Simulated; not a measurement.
Crystal: LaS.

```
La S
1.0
     0.00000    2.92700    2.92700
     2.92700    0.00000    2.92700
     2.92700    2.92700    0.00000
La S
1 1
Direct
  0.00000 0.00000 0.00000
  0.50000 0.50000 0.50000
```

```yaml
Program: an electronic-structure code
Task: relaxation of cell and atoms
Functional: PBEsol
Dispersion: D3(BJ)
Potentials_or_basis: built-in PAW
Cutoff: "420 eV (not typed: the program's choice for these potentials)"
k_mesh: 8 × 8 × 8
Occupations: fermi-dirac, width 0.05 eV
Spin: no spin polarisation
```

At the start: volume 25.08 Å³/atom.

Question: How do energy, volume and symmetry change on relaxing?

Answer: It ends after 5 steps and the volume is 23.66 Å³/atom (-5.6 %); space group Fm-3m (No. 225, to 0.05 Å).

The path:
```tsv
step	energy change (eV)	largest force (eV/Å)	volume (Å³)
1	0.0000	0.0000	50.15
2	-0.0452	0.0000	47.70
3	-0.0461	0.0000	47.29
4	-0.0461	0.0000	47.33
5	-0.0461	0.0000	47.33
```

Final structure:
```yaml
crystal:
  lattice:
    - [0.00000, 2.87097, 2.87097]
    - [2.87097, 0.00000, 2.87097]
    - [2.87097, 2.87097, 0.00000]
  atoms:
    - { symbol: La, position: [0.00000, 0.00000, 0.00000] }
    - { symbol: S, position: [0.50000, 0.50000, 0.50000] }
```

Caveat: the plane-wave basis is chosen anew once the cell has moved, so the energies of steps on either side of that aren't comparable; pairwise dispersion overbinds metals, which lowers pressure and volume; the PAW data sets come from PBE, with cores solved anew for the run's functional, which leaves a small shift of forces and pressure.

The PBEsol+D3(BJ) cell relaxation behind this (2 atoms in its input) took 5.2 s on 2 threads of Arm Neoverse V1, with a peak memory of 0.34 GiB. The command was `dft run input.yaml --threads 2 --pin off --max-ram 5632MiB --backend cpu --events-out ev --progress --plain --runs-dir out`. The host was shared, and the program was a development build.
